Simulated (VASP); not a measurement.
Crystal: SnAu (Yuanjiangite).

```
Sn Au
1.0
     4.32830    0.00000    0.00000
    -2.16415    3.74841    0.00000
     0.00000    0.00000    5.56301
Sn Au
2 2
Direct
  0.33333 0.66667 0.25000
  0.66667 0.33333 0.75000
  0.00000 0.00000 0.00000
  0.00000 0.00000 0.50000
```

Base run:

* Program: VASP 6.6.1
* Functional: PBE
* Potentials or basis: VASP PAW PBE potentials, release 64 (Sn_d, Au)
* Cutoff: 520 eV
* k mesh: 12 × 12 × 7
* Occupations: methfessel-paxton, width 0.1 eV
* Spin: no spin polarisation

Its results: pressure 4.8 GPa.

Problem. After a change of settings the same cell gave: pressure 4.1 GPa. Which change was it?
A. k mesh from 12 × 12 × 7 to 6 × 6 × 4; spin from no spin polarisation to spin-orbit coupling, no magnetisation
B. functional from PBE to r2SCAN; further incar settings from ALGO = Fast; EDIFF = 1e-06 to ALGO = Normal; EDIFF = 1e-06
C. functional from PBE to LDA; potentials or basis from VASP PAW PBE potentials, release 64 (Sn_d, Au) to VASP PAW LDA potentials, release 64 (Sn_d, Au)

Solution. A.

Wall time of the runs with 4 atoms in the input: PBE band structure, 3.7 min; LDA band structure, 3.8 min; r2SCAN band structure, 12 min; PBE band structure with spin-orbit coupling, 14 min. They ran on one MPI rank of Intel Xeon 6975P-C (Granite Rapids). This isn't a like-for-like benchmark. The hosts were shared, so the times are rough.
